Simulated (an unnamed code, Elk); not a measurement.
**Do two all-electron codes agree on CdAg?**

```xyz
2
Lattice="3.3300 0.0000 0.0000 0.0000 3.3300 0.0000 0.0000 0.0000 3.3300" Properties=species:S:1:pos:R:3 pbc="T T T"
Cd    1.6650    1.6650    1.6650
Ag    0.0000    0.0000    0.0000
```

Atom numbers follow the list: Cd1, Ag2.

The cell is COD entry 9008796, as deposited and not checked against the literature; nothing was relaxed.

Levels of theory: DFT, PBE, all-electron LAPW, scalar-relativistic (unnamed code); DFT, PBE, all-electron APW+lo, Dirac cores, scalar-relativistic bands (Elk 11.2.3 with local patches).

For LAPW: a Γ-centred 12×12×12 k mesh, Fermi–Dirac smearing of 0.05 eV, basis error target 0.25 meV/atom, no spin polarisation. Elk uses a Γ-centred 10×10×10 k mesh, Fermi–Dirac smearing of 0.0272 eV, R·Kmax = 8 on the mean sphere radius, lmax = 10.

Levels are in eV from the Fermi level of each run, named by the unnamed code's filling and matched by band index.

```json
{"quantity": "third level below zero at Γ (0.000, 0.000, 0.000)", "unnamed code": "-4.302", "Elk": "-4.363", "difference": "-0.061"}
{"quantity": "lowest empty level at Γ (0.000, 0.000, 0.000)", "unnamed code": "5.032", "Elk": "4.985", "difference": "-0.047"}
{"quantity": "third level below zero at X (0.000, 0.500, 0.000)", "unnamed code": "-4.676", "Elk": "-4.746", "difference": "-0.070"}
{"quantity": "highest filled level at X (0.000, 0.500, 0.000)", "unnamed code": "-2.851", "Elk": "-2.913", "difference": "-0.062"}
{"quantity": "third level below zero at M (0.500, 0.500, 0.000)", "unnamed code": "-4.057", "Elk": "-4.113", "difference": "-0.056"}
{"quantity": "highest filled level at M (0.500, 0.500, 0.000)", "unnamed code": "-1.422", "Elk": "-1.499", "difference": "-0.077"}
{"quantity": "lowest empty level at M (0.500, 0.500, 0.000)", "unnamed code": "1.437", "Elk": "1.372", "difference": "-0.065"}
```

Question: How closely do the listed levels (all under 8 eV) agree, and where least?

Answer: On average within 63 meV; the largest difference is 77 meV, for the highest filled level at M (0.500, 0.500, 0.000). Mesh, smearing or basis can differ between the runs, so the differences give a measure of numerical error and don't rank the programs.

Wall time with 2 atoms in the input: unnamed code, 44 s on one thread (processor not recorded). Time covers all that its run computed. Some hosts were shared with other jobs. The unnamed code was a development build.
